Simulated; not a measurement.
# GdIn5Rh under changes of volume

One of the cells (23.040 Å³/atom); the others are scaled copies at fixed shape and fractional positions:

```xyz
7
Lattice="4.6459 0.0000 0.0000 0.0000 4.6459 0.0000 0.0000 0.0000 7.4723" Properties=species:S:1:pos:R:3 pbc="T T T"
Gd    0.0000    0.0000    0.0000
In    2.3229    2.3229    0.0000
In    2.3229    0.0000    5.2147
In    2.3229    0.0000    2.2576
In    0.0000    2.3229    5.2147
In    0.0000    2.3229    2.2576
Rh    0.0000    0.0000    3.7362
```

The cell is a database's computed one.

- Program: an electronic-structure code
- Functional: PBEsol
- Potentials or basis: built-in PAW
- Cutoff: 420 eV (not typed: the program's choice for these potentials)
- k mesh: 6 × 6 × 4
- Occupations: fermi-dirac, width 0.05 eV
- Spin: collinear spin, ferromagnetic start
- Starting moments: [7.0, 0.0, 0.0, 0.0, 0.0, 0.0, 0.6] μB

| volume (Å³/atom) | energy over the lowest point (meV/atom) | pressure (GPa) | largest force (eV/Å) |
| --- | --- | --- | --- |
| 21.658 | 6.87 | 3.1 | 0.215 |
| 22.119 | 0.81 | 1.2 | 0.139 |
| 22.580 | 0.00 | -0.6 | 0.071 |
| 23.040 | 3.87 | -2.1 | 0.009 |
| 23.501 | 11.90 | -3.4 | 0.046 |
| 23.962 | ? | ? | ? |
| 24.423 | 38.47 | -5.6 | 0.139 |

Task: What does the run at 23.962 Å³/atom give?

Result: Energy over the lowest point 23.59 meV/atom; pressure -4.6 GPa; largest force 0.095 eV/Å.

Worked out: A Birch-Murnaghan fit of order 3 (a polynomial in V^(-2/3)) to the other rows has its minimum at 22.42 Å³/atom with B0 = V·E''(V) = 82 GPa and B' = 5.0 at fixed shape and positions, which overstates the stiffness. It gives 23.56 meV/atom at 23.962 Å³/atom, against the run's 23.59, and -dE/dV = -4.6 GPa, against -4.6.

Energies are extrapolated to zero smearing.

Caveats: without U or exact exchange the f levels are misplaced, which can shift volumes; the PAW data sets come from PBE, with cores solved anew for the run's functional, which leaves a small shift of forces and pressure.

Run times: 7 timed runs behind this (PBEsol single point; inputs of 7 atoms) took 18 to 23 s of wall time each (median 22 s), on 4 threads of Arm Neoverse V2. Launch command: `dft run input.yaml --threads 4 --pin off --max-ram 11264MiB --backend cpu --events-out ev --progress --plain --runs-dir out`. The hosts were shared, so the times are rough. The program was a development build.
